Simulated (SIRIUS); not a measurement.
# Nb (Im-3m) in SIRIUS: further runs, part 2 of 2

SIRIUS 7.12.0. The steps go on from the part before.

## 3. Eos task, PBE

File sirius.json:

```json
{
  "control": {
    "processing_unit": "cpu",
    "verbosity": 1,
    "num_bands_to_print": 13,
    "print_forces": false,
    "print_stress": true
  },
  "parameters": {
    "electronic_structure_method": "pseudopotential",
    "xc_functionals": ["XC_GGA_X_PBE", "XC_GGA_C_PBE"],
    "gk_cutoff": 9.1,
    "pw_cutoff": 18.2,
    "ngridk": [9, 9, 9],
    "shiftk": [0, 0, 0],
    "smearing": "fermi_dirac",
    "smearing_width": 0.0018374661,
    "num_bands": 13,
    "num_mag_dims": 0,
    "num_dft_iter": 100,
    "energy_tol": 1e-08,
    "density_tol": 1e-06
  },
  "iterative_solver": {
    "type": "davidson",
    "min_tolerance": 1e-10
  },
  "mixer": {
    "type": "anderson",
    "beta": 0.7,
    "max_history": 8
  },
  "settings": {
    "tol_ne": 1e-10,
    "pseudo_grid_cutoff": 6.5
  },
  "unit_cell": {
    "lattice_vectors": [
      [-3.144409785071, 3.144409785071, 3.144409785071],
      [3.144409785071, -3.144409785071, 3.144409785071],
      [3.144409785071, 3.144409785071, -3.144409785071]
    ],
    "atom_coordinate_units": "lattice",
    "atom_types": ["Nb"],
    "atom_files": {
      "Nb": "Nb.json"
    },
    "atoms": {
      "Nb": [
        [0.0, 0.0, 0.0]
      ]
    }
  }
}
```

Potentials or basis: PseudoDojo 0.5 PBE standard (scalar relativistic).

The run is started by

```console
> upf_to_json Nb.upf
> OMP_NUM_THREADS=1 sirius.scf --input=sirius.json --output=out.json --task=3 --volume_scale0=0.94 --volume_scale1=1.06 --num_eos_points=7
```

Log:

```text
[info] SIRIUS version : 7.12.0
[info] number of MPI ranks           : 1
[info] MPI grid                      : 1 1
[info] maximum number of OMP threads : 1
[fft] FFT context for density and potential
[fft] =====================================
[fft]   comm size                             : 1
[fft]   plane wave cutoff                     : 18.2
[fft]   grid size                             : 36 36 36   total : 46656
[fft]   grid limits                           : -17 18   -17 18   -17 18
[fft]   number of G-vectors within the cutoff : 5997
[fft]   local number of G-vectors             : 5997
[fft]   number of G-shells                    : 333
[fft] FFT context for coarse grid
[fft] =====================================
[fft]   comm size                             : 1
[fft]   plane wave cutoff                     : 18.2
[fft]   grid size                             : 36 36 36   total : 46656
[fft]   grid limits                           : -17 18   -17 18   -17 18
[fft]   number of G-vectors within the cutoff : 5997
[fft]   local number of G-vectors             : 5997
[fft]   number of G-shells                    : 333
[unit cell] lattice vectors
[unit cell]   a1 :      -3.0802201456      3.0802201456      3.0802201456
[unit cell]   a2 :       3.0802201456     -3.0802201456      3.0802201456
[unit cell]   a3 :       3.0802201456      3.0802201456     -3.0802201456
[unit cell] reciprocal lattice vectors
[unit cell]   b1 :       0.0000000000      1.0199247148      1.0199247148
[unit cell]   b2 :       1.0199247148      0.0000000000      1.0199247148
[unit cell]   b3 :       1.0199247148      1.0199247148      0.0000000000
[unit cell] unit cell volume :       116.89751046 [a.u.^3]
[unit cell] 1/sqrt(omega)    :         0.09249055
[unit cell] MT volume        :         0.00000000 ( 0.00%)
[unit cell] IT volume        :       116.89751046 (100.00%)
[unit cell] number of atom types : 1
[unit cell] type id : 0 symbol : Nb mt_radius :  16.790000 num_atoms : 1
[unit cell] total number of atoms : 1
[unit cell] number of symmetry classes : 1
[unit cell] number of PAW atoms : 0
[unit cell] minimum bond length:     5.335098
[unit cell] total number of pseudo wave-functions: 10
[sym] space group number   : 229
[sym] international symbol : Im-3m
[sym] Hall symbol          : -I 4 2 3
[sym] space group transformation matrix :
[sym]  -0.5000  0.5000  0.5000
[sym]   0.5000 -0.5000  0.5000
[sym]   0.5000  0.5000 -0.5000
[sym] space group origin shift :
[sym]   0.0000  0.0000  0.0000
[sym] number of space group operations  : 48
[sym] number of magnetic group operations : 48
[sym] metric tensor error: 0.0000e+00
[sym] rotation matrix error: 0.0000e+00
[atom type] label          : Nb
[atom type] --------------------------------------------------------------------------------
[atom type] symbol         : Nb
[atom type] name           :
[atom type] zn             : 13
[atom type] mass           : 0
[atom type] mt_radius      : 16.79
[atom type] num_mt_points  : 1680
[atom type] grid_origin    : 0
[atom type] grid_name      : external
[atom type] number of core electrons    : 0
[atom type] number of valence electrons : 13
[atom type] total number of radial functions : 6
[atom type] lmax of radial functions         : 2
[... 12 lines left out ...]
[atom type] spin-orbit coupling              : false
[atom type] atomic wave-functions            : {l: 0}, {l: 1}, {l: 2}, {l: 0}
[info] total nuclear charge               : 13
[info]   number of core electrons         : 0
[info]   number of valence electrons      : 13
[info]   total number of electrons        : 13
[info]   extra charge                     : 0
[info] number of bands                    : 13
[info] number of spins                    : 1
[info] number of magnetic dimensions      : 0
[info] number of spinor components        : 1
[info] number of spinors per band index   : 1
[info] total number of beta projectors    : 18
[info] precision_wf                       : fp64
[info] precision_hs                       : fp64
[info] lmax_rf                            : 2
[info] smearing type                      : fermi_dirac
[info] smearing width                     : 0.00183747
[info] cyclic block size                  : 8
[info] |G+k| cutoff                       : 9.1
[info] use_symmetry                       : true
[info] so_correction                      : false
[... 16 lines left out ...]
[info] XC functionals
[info] ==============
[info] 1) XC_GGA_X_PBE : Perdew, Burke & Ernzerhof
[info] J. P. Perdew, K. Burke, and M. Ernzerhof,  Phys. Rev. Lett. 77, 3865 (1996) (10.1103/PhysRevLett.77.3865)
[info] J. P. Perdew, K. Burke, and M. Ernzerhof,  Phys. Rev. Lett. 78, 1396 (1997) (10.1103/PhysRevLett.78.1396)
[info] 2) XC_GGA_C_PBE : Perdew, Burke & Ernzerhof
[info] J. P. Perdew, K. Burke, and M. Ernzerhof,  Phys. Rev. Lett. 77, 3865 (1996) (10.1103/PhysRevLett.77.3865)
[info] J. P. Perdew, K. Burke, and M. Ernzerhof,  Phys. Rev. Lett. 78, 1396 (1997) (10.1103/PhysRevLett.78.1396)
[info] ==================
[info] approximate number of G+k vectors        : 1487
[info] approximate number of G vectors          : 5950
[info] approximate number of coarse G vectors   : 5950
EOS step : 0, lattice scale : 0.979586
lattice scale range : 0.979586 1.01961
volume scale range  : 0.94 1.06
+----------------------+
| new SCF ground state |
+----------------------+
[print_info] total number of k-points : 35
[print_info] --------------------------------------------------------------------------------
[print_info]   ik                vk                    weight  num_gkvec
[print_info] --------------------------------------------------------------------------------
[print_info]    0   0.0000   0.0000   0.0000         0.001372       1481
[print_info]    1   0.1111   0.0000   0.0000         0.016461       1489
[print_info]    2   0.2222   0.0000   0.0000         0.016461       1489
[print_info]    3   0.3333   0.0000   0.0000         0.016461       1492
[print_info]    4   0.4444   0.0000   0.0000         0.016461       1490
[print_info]    5   0.1111   0.1111   0.0000         0.032922       1481
[print_info]    6   0.2222   0.1111   0.0000         0.065844       1489
[print_info]    7   0.3333   0.1111   0.0000         0.065844       1490
[print_info]    8   0.4444   0.1111   0.0000         0.032922       1487
[print_info]    9   0.2222   0.2222   0.0000         0.032922       1480
[print_info]   10   0.3333   0.2222   0.0000         0.065844       1496
[print_info]   11   0.3333   0.3333   0.0000         0.010974       1499
[... 23 further k-points ...]
Warning in function "initial_density_pseudo" at src/density/density.cpp:335
wrong initial charge density
  integral of the density : 12.9999978601
  target number of electrons : 13
[find] density tolerance         : 1e-06
[find] total energy tolerance    : 1e-08
[find] iter_solver_tol (initial) : 0.01
[find] iter_solver_tol (target)  : 1e-10
[find] num_dft_iter              : 100
Charges and magnetic moments
--------------------------------------------------------------------------------
total charge          : 13.000000
[find] Charges and magnetic moments
[find] --------------------------------------------------------------------------------
[find] total charge          : 13.000000
[find] Energy
[find] --------------------------------------------------------------------------------
[find] valence_eval_sum               :      -1.42085677
[find] <rho|V^{XC}>                   :      -9.89472746
[... 1219 lines left out ...]
[ground_state] === stress_har ===
[ground_state] -5917.873867    0.000000   -0.000000
[ground_state]     0.000000-5917.873867    0.000000
[ground_state]    -0.000000    0.000000-5917.873867
[ground_state] === stress_ewald ===
[ground_state] 35679.214003    0.000000    0.000000
[ground_state]     0.00000035679.214003   -0.000000
[ground_state]     0.000000   -0.00000035679.214003
[ground_state] === stress_vloc ===
[ground_state] 14242.592921    0.000000    0.000000
[ground_state]     0.00000014242.592921    0.000000
[ground_state]     0.000000    0.00000014242.592921
[ground_state] === stress_xc ===
[ground_state] -6861.996588    0.000000    0.000000
[ground_state]     0.000000-6861.996588   -0.000000
[ground_state]     0.000000   -0.000000-6861.996588
[ground_state] === stress_core ===
[ground_state] 14062.328716    0.000000    0.000000
[ground_state]     0.00000014062.328716   -0.000000
[ground_state]     0.000000   -0.00000014062.328716
[ground_state] === stress_nonloc ===
[ground_state] -24215.495976    0.000000   -0.000000
[ground_state]     0.000000-24215.495976   -0.000000
[ground_state]    -0.000000   -0.000000-24215.495976
[ground_state] === stress_us_nl ===
[ground_state] -24215.495976    0.000000   -0.000000
[ground_state]     0.000000-24215.495976   -0.000000
[ground_state]    -0.000000   -0.000000-24215.495976
[ground_state] === stress_total ===
[ground_state]   112.185516    0.000000   -0.000000
[ground_state]     0.000000  112.185516   -0.000000
[ground_state]    -0.000000   -0.000000  112.185516
final result:
volume: 116.897510, energy: -62.285834
volume: 119.384692, energy: -62.286365
volume: 121.871873, energy: -62.286568
volume: 124.359054, energy: -62.286474
volume: 126.846235, energy: -62.286108
volume: 129.333416, energy: -62.285494
volume: 131.820597, energy: -62.284655
```

What came out:

```
Equilibrium volume                      : 18.12 Å³/atom
Bulk modulus                            : 171 GPa
Pressure derivative of the bulk modulus : 3.6
```

Energy against volume, from the lowest point:
| volume (Å³/atom) | energy (meV/atom) |
| --- | --- |
| 17.322 | 19.99 |
| 17.691 | 5.53 |
| 18.060 | 0.00 |
| 18.428 | 2.58 |
| 18.797 | 12.54 |
| 19.165 | 29.23 |
| 19.534 | 52.07 |

## 4. The reference run

An earlier run on the cell as given: functional PBEsol; potentials or basis PseudoDojo 0.4.1 PBEsol standard (scalar relativistic); cutoff 1127 eV; density cutoff 4507 eV; k mesh 11 × 11 × 11; occupations fermi-dirac, width 0.05 eV; no spin polarisation.

- Pressure: -7.7 GPa
- Band gap on the k mesh: none (metal or under the smearing width)

## 5. The runs side by side

```tsv
task	level	potentials or basis	k mesh	cutoff (eV)	radial cutoff for the potentials' integrals	V0 of scaled cells (Å³/atom)	B0 (GPa)
eos task	PBE	GBRV 1.5 PBE (ultrasoft)	9 × 9 × 9	557	-	18.09	171
eos task	PBE	PseudoDojo 0.5 PBE standard (scalar relativistic)	9 × 9 × 9	1127	6.5 bohr	18.12	171
single point	PBEsol	PseudoDojo 0.4.1 PBEsol standard (scalar relativistic)	11 × 11 × 11	1127	6.5 bohr	-	-
```

Alike in all rows: no spin polarisation; cell as given; smearing fermi-dirac 0.05 eV.

Total energies depend on the potentials used, so only differences within one code and one set of settings carry meaning.

## 6. How close it comes

Step 2. Measured bulk modulus of Nb: 169 GPa (quoted in “Pressure effects on the electronic structure and superconductivity of (TaNb)0.67(HfZrTi)0.33 high entropy alloy”, 2019, arxiv:1910.08312). This calculation gives 171 GPa (+1.1 %). The fit is for a static lattice scaled at fixed shape and fixed fractional positions.

Step 3. A measured bulk modulus of Nb is 169 GPa (quoted in “Pressure effects on the electronic structure and superconductivity of (TaNb)0.67(HfZrTi)0.33 high entropy alloy”, 2019, arxiv:1910.08312); the calculated 171 GPa misses it by +0.9 %. The fit is for a static lattice scaled at fixed shape and fixed fractional positions.
